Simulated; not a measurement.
Field gradients of ZrO2 from run to run

Cell of run 1: a structure deposited in the COD.

Space group P2_1/c (No. 14); a = 5.2200, b = 5.2700, c = 5.3800 Å, β = 99.46°.

| site | Wyckoff | site symmetry | x | y | z |
| --- | --- | --- | --- | --- | --- |
| Zr1 | 2d | -1 | 0.5000 | 0.0000 | 0.5000 |
| Zr3 | 2a | -1 | 0.0000 | 0.0000 | 0.0000 |
| O5 | 4e | 1 | 0.2880 | 0.7500 | 0.2100 |
| O9 | 4e | 1 | 0.2000 | 0.2200 | 0.2100 |

One atom of each set is listed.

Relaxed positions (PBE, cell held):

Zr1 (0.5000, 0.0000, 0.5000)
Zr3 (0.0000, 0.0000, 0.0000)
O5 (0.2821, 0.7522, 0.2189)
O9 (0.2180, 0.2487, 0.2796)

All runs are DFT with the program (plane waves and PAW, scalar-relativistic unless spin–orbit coupling is named, Γ-centred meshes, Fermi–Dirac smearing where given) in this cell.

Run 1: PBE, gradients read without the response of the cores, atoms as given; 420 eV, 4×4×4 k-points, smearing 0.02 eV.
Run 2: PBE, gradients read without the response of the cores, atoms relaxed; 420 eV, 4×4×4 k-points, smearing 0.02 eV.
Run 3: r2SCAN, gradients read without the response of the cores, at the relaxed atoms; 500 eV, 4×4×4 k-points, smearing 0.02 eV.
Run 4: PBE with spin–orbit coupling, gradients read without the response of the cores, at the relaxed atoms; 420 eV, 4×4×4 k-points, smearing 0.02 eV.

| run | Zr1 V_zz (η) | Zr3 V_zz (η) | O5 V_zz (η) | O9 V_zz (η) |
| --- | --- | --- | --- | --- |
| 1 | 15.69 (0.56) | -52.2 (0.50) | -0.60 (0.41) | -4.81 (0.31) |
| 2 | ? | ? | ? | ? |
| 3 | 14.54 (0.17) | 14.76 (0.20) | -1.06 (0.56) | -1.08 (0.44) |
| 4 | 14.33 (0.17) | 14.54 (0.19) | -1.05 (0.50) | -1.06 (0.38) |

V_zz in 10²¹ V/m².

Task: Estimate the row of run 2.

Result: Zr1: 14.31 (0.17); Zr3: 14.52 (0.19); O5: -1.05 (0.49); O9: -1.06 (0.38). It lies nearest to run 4, from whose tensors on these sites it differs by 0.02 at most (largest principal value of the difference). Taken one at a time, the positions of the atoms (as given or relaxed) move the tensors on these sites by up to 46.83 (largest principal value of the change, on Zr3), the functional (r2SCAN with its higher cutoff) by 0.25 (Zr3), spin–orbit coupling by 0.02. On some sites the largest principal value moves to another axis from run to run, and the sign of V_zz can flip with it. On Zr1 and O9 V_xx and V_yy change places between runs (or their axes turn by over 50°), so η hides a larger change.

The database positions were far from equilibrium, so the relaxed structure may not be the compound's real one. In run 1 the atoms aren't at the calculated equilibrium (largest force 7.4 eV/Å). The cell isn't the equilibrium one in runs 1, 2, 3, 4 (calculated pressure 8, -9, -13, -9 GPa, with larger principal stresses), and the entry's cell may itself be off. Run 1: The database positions are far from the calculated equilibrium, so these values describe the entry as written and may be far from the real compound's.

Timing: 4 timed runs behind this (inputs of 12 atoms) needed 6 to 45 s of wall time each, on one thread of AMD EPYC 9R45 (Zen 5). Launch command: `dft run input.yaml --threads 1 --pin off --max-ram 3072MiB --backend cpu --events-out ev --progress --plain --runs-dir out`. The hosts were shared, so the times are rough. The program was a development build.
